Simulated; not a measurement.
**SCF settings and convergence: C**

We look at C: a measured crystal structure (space group Fd-3m), with 2 atoms per cell. Source: COD entry 9012305, which need not be the ambient phase.

```yaml
crystal:
  lattice:
    - [0.00000, 1.78339, 1.78339]
    - [1.78339, 0.00000, 1.78339]
    - [1.78339, 1.78339, 0.00000]
  atoms:
    - { symbol: C, position: [0.50000, 0.50000, 0.50000] }
    - { symbol: C, position: [0.75000, 0.75000, 0.75000] }
```

Site labels below count the atoms in this order, from 1.

Computed with an electronic-structure code, DFT, PBE, PAW, plane waves, scalar-relativistic.

* Plane-wave cutoff: 420 eV
* k-point mesh: 14×14×14 (Γ-centred)
* Occupations: Fermi–Dirac smearing, 0.1 eV
* Spin: off

The starting density is a sum of atomic densities corrected by a trained network, so it is already close to self-consistency.

Gaps of semilocal functionals run low against measured ones.

Command:
```sh
dft run input.yaml --threads 2 --pin off --max-ram 5120MiB --backend cpu --events-out ev --progress --plain --runs-dir out
```

Machine: 2 threads of Intel(R) Xeon(R) 6975P-C (Granite Rapids) (shared host).

One run per row. The search for lower states is off throughout, and rows that name a mixer don't switch to direct minimisation unless they say so. “A, then B” is a new run with the settings A changed by B. Counts include iterations that the program adds to test a close or to solve more bands, and some failed runs stop two short of their limit.

| settings | iteration limit | outcome | wall time (s) | result against the default run |
| --- | --- | --- | --- | --- |
| default SCF settings | default | converged in 6 iterations | 0.35 | reference |
| cutoff 180 eV | 60 | converged in 6 iterations | 0.24 | free energy shifted by +2558 meV/atom, so these numbers say nothing of the material, pressure 42.4 GPa against 1.8 |
| linear mixing, β 0.5, no preconditioner | 60 | converged in 6 iterations | 0.31 | the same free energy |
| linear mixing, β 0.3, no preconditioner | 60 | converged in 10 iterations | 0.33 | the same free energy |
| Broyden, β 0.9, history 3, no preconditioner | 60 | converged in 3 iterations | 0.29 | the same free energy |
| Broyden, β 0.9, history 16, no preconditioner | 60 | converged in 3 iterations | 0.26 | the same free energy |
| k-point mesh 7x7x7 | 60 | converged in 6 iterations | 0.18 | free energy shifted by +1.2 meV/atom |
| 0 bands beyond the filled ones | 60 | input refused | 0.04 | inconsistent input (scf.n_extra_bands, scf.occupations.method): n_bands = 4 leaves no empty band above the 4 bands per channel that the deck's 8 electrons occupy, [...] |
| 0 bands beyond the filled ones, then 12 bands beyond the filled ones | 60 | converged in 6 iterations | 0.41 | the same free energy |
| cutoff 700 eV | default | converged in 6 iterations | 0.51 | free energy shifted by -3.9 meV/atom, pressure 1.7 GPa against 1.8 |
| Fermi–Dirac smearing, width 0.05 eV | 60 | converged in 6 iterations | 0.33 | free energy unchanged, zero-width estimate unchanged |
| iteration limit 15 | 15 | converged in 6 iterations | 0.32 | the same free energy |

With the default settings (MSR1 mixing, preconditioner none) the run converges, with a gap of 4.14 eV on the k-mesh. At the default threshold and band count the same state takes 3 iterations at best (“Broyden, β 0.9, history 3, no preconditioner”) and 10 at worst (“linear mixing, β 0.3, no preconditioner”). 1 of 12 runs gave no result.
